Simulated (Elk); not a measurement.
## Core levels of FeCl$_{2}$

```xyz
3
Lattice="3.5850 0.0000 0.0000 -1.7925 3.1047 0.0000 0.0000 0.0000 5.7350" Properties=species:S:1:pos:R:3 pbc="T T T"
Fe    0.0000    0.0000    0.0000
Cl    0.0000    2.0698    1.3707
Cl    1.7925    1.0349    4.3643
```

Atom numbers follow the list: Fe1, Cl2, Cl3.

The geometry is COD entry 9015767, unchecked; take it as a test cell.

Semilocal functionals without U often leave such compounds metallic or with too small a gap, and the real magnetic order may differ.

Runs of this kind can end on a higher state of the open shell or of the magnetic order, so this needn't be the ground state of the method.

Level of theory: DFT, PBE, all-electron APW+lo, Dirac cores, scalar-relativistic bands (Elk 11.2.3 with local patches).

Settings: a Γ-centred 9×9×5 k mesh, Fermi–Dirac smearing of 0.0272 eV, R·Kmax = 8 on the mean sphere radius, lmax = 10, spin-polarised from start moments Fe1 up, ending with a cell moment of 4.00 μB; Elk's stock basis has no local orbital for empty d or f shells, so empty levels can lie too high; no run of a second program bears this one out, and levels, gaps and moments can depend on Elk's basis and start.

Levels are Kohn–Sham eigenvalues in eV below the Fermi level. Cores are solved by the Dirac equation on point nuclei, without Breit or QED terms; the bands are scalar-relativistic. These are initial-state values: measured binding energies are usually larger (except deep s levels of the heaviest atoms), while splittings and shifts carry over better.

Fe1 (sphere radius 2.25 bohr, 24.33 e inside): 1s 6991.4, 2s 813.04, 2p1/2 700.17, 2p3/2 687.68
Cl2 (sphere radius 2.06 bohr, 15.27 e inside): 1s 2745.0, 2s 246.72, 2p1/2 186.77, 2p3/2 185.08

Problem. What are the spin–orbit splittings of the core shells of Fe1?

Solution. 2p 12.5 eV.

Time and hardware: the Elk run behind this (3 atoms in its input) took 6.6 min on one thread (processor not recorded).
